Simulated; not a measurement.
# H4NF: further runs on the relaxed cell

The task here is to estimate one member of a computed series from the others.

Program: an electronic-structure code. Level of theory: DFT PBE+D3(BJ), scalar-relativistic, plane waves, PAW. These are calculated values, not measurements.

## The structure to begin with

The structure is hexagonal, space group P6_3mc (No. 186). The conventional cell has a = 4.432 Å, b = 4.432 Å, c = 7.177 Å, α = 90.00°, β = 90.00°, γ = 120.00°. H (site symmetry 3m) is surrounded by 1 N at 1.05 Å. Around H (site symmetry m) lie 1 N at 1.05 Å. Around N (site symmetry 3m) lie 4 H at 1.05 Å. F (site symmetry 3m) has 4 H at 1.65 to 1.66 Å as nearest neighbours.

As a file:

```cif
data_structure
_symmetry_space_group_name_H-M 'P 1'
_symmetry_Int_Tables_number 1
_cell_length_a 4.4321
_cell_length_b 4.4321
_cell_length_c 7.1769
_cell_angle_alpha 90.000
_cell_angle_beta 90.000
_cell_angle_gamma 120.000
_cell_volume 122.09
loop_
_atom_site_label
_atom_site_type_symbol
_atom_site_fract_x
_atom_site_fract_y
_atom_site_fract_z
_atom_site_occupancy
H1 H 0.33333 0.66667 0.22785 1
H2 H 0.66667 0.33333 0.72785 1
H3 H 0.46249 0.53751 0.42295 1
H4 H 0.92499 0.46249 0.92295 1
H5 H 0.46249 0.92499 0.42295 1
H6 H 0.53751 0.46249 0.92295 1
H7 H 0.07501 0.53751 0.42295 1
H8 H 0.53751 0.07501 0.92295 1
N1 N 0.33333 0.66667 0.37435 1
N2 N 0.66667 0.33333 0.87435 1
F1 F 0.33333 0.66667 0.99745 1
F2 F 0.66667 0.33333 0.49745 1
```

It is the result of an earlier relaxation at this level (volume 10.17 Å³/atom; gap on the mesh: 5.99 eV).

The first run:

input.yaml reads:

```yaml
crystal:
  lattice:
    - [4.4321110495, 0.0, 0.0]
    - [-2.2160555248, 3.8383207613, 0.0]
    - [0.0, 0.0, 7.1769022815]
  atoms:
    - { symbol: H, position: [0.3333333333, 0.6666666667, 0.2278539416] }
    - { symbol: H, position: [0.6666666667, 0.3333333333, 0.7278539416] }
    - { symbol: H, position: [0.4624930038, 0.5375069962, 0.4229494331] }
    - { symbol: H, position: [0.9249860075, 0.4624930038, 0.9229494331] }
    - { symbol: H, position: [0.4624930038, 0.9249860075, 0.4229494331] }
    - { symbol: H, position: [0.5375069962, 0.4624930038, 0.9229494331] }
    - { symbol: H, position: [0.0750139925, 0.5375069962, 0.4229494331] }
    - { symbol: H, position: [0.5375069962, 0.0750139925, 0.9229494331] }
    - { symbol: "N", position: [0.3333333333, 0.6666666667, 0.3743494972] }
    - { symbol: "N", position: [0.6666666667, 0.3333333333, 0.8743494972] }
    - { symbol: F, position: [0.3333333333, 0.6666666667, -0.0025517381] }
    - { symbol: F, position: [0.6666666667, 0.3333333333, 0.4974482619] }
basis:
  ecutwfc: 420
kpoints:
  mp_grid: { grid: [6, 6, 4] }
hamiltonian:
  xc: pbesol
scf:
  occupations: { method: gaussian, width: 0.02 }
output:
  forces: true
  stress: true
  eigenvalues: true
  write_density: true
  write_potential: true
  elf: true
  volumetric_format: npy
relax:
  adjacent_minimum: "off"
  f_tol: 0.005
  max_steps: 50
  cell: { stress_tol: 0.05 }
```

Run with:

```
dft run input.yaml --threads 4 --pin off --max-ram 10240MiB --backend cpu --events-out ev --progress --plain --runs-dir out
```

Steps of the session up to this table: Relaxing with PBEsol; Relaxing with PBE; Relaxing with LDA; The cell under r2SCAN.

One table of the session follows, with a row left open; its other results are not shown here.

It belongs to the step «Relaxed cells side by side». 

| functional | a (Å) | b (Å) | c (Å) | volume (Å³/atom) | gap on the mesh (eV) |
| --- | --- | --- | --- | --- | --- |
| PBE+D3(BJ) | 4.432 | 4.432 | 7.177 | 10.17 | 5.99 |
| PBEsol | ? | ? | ? | ? | ? |
| PBE | 4.457 | 4.457 | 7.230 | 10.36 | 5.94 |
| LDA | 4.343 | 4.343 | 7.039 | 9.58 | 6.03 |
| r2SCAN | 4.429 | 4.429 | 7.162 | 10.14 | 6.56 |

**Question.** Estimate the row for PBEsol.

**Answer.** a (Å): 4.401; b (Å): 4.401; c (Å): 7.140; volume (Å³/atom): 9.98; gap on the mesh (eV): 6.19. In the column «a (Å)» it lies between LDA (4.343) and r2SCAN (4.429).

Limits of these values: Warnings in the runs' records: xc potential rough in thin density.

Wall time of the runs with 12 atoms in the input, where recorded: PBE+D3(BJ) cell relaxation, 7 s; LDA cell relaxation, 14 s; PBE cell relaxation, 14 s; PBEsol cell relaxation, 20 s; r2SCAN cell relaxation, 21 s. They ran on 4 threads of Intel Xeon Platinum 8375C (Ice Lake). Each time covers all that its run computed. The hosts were shared, and the program was a development build.
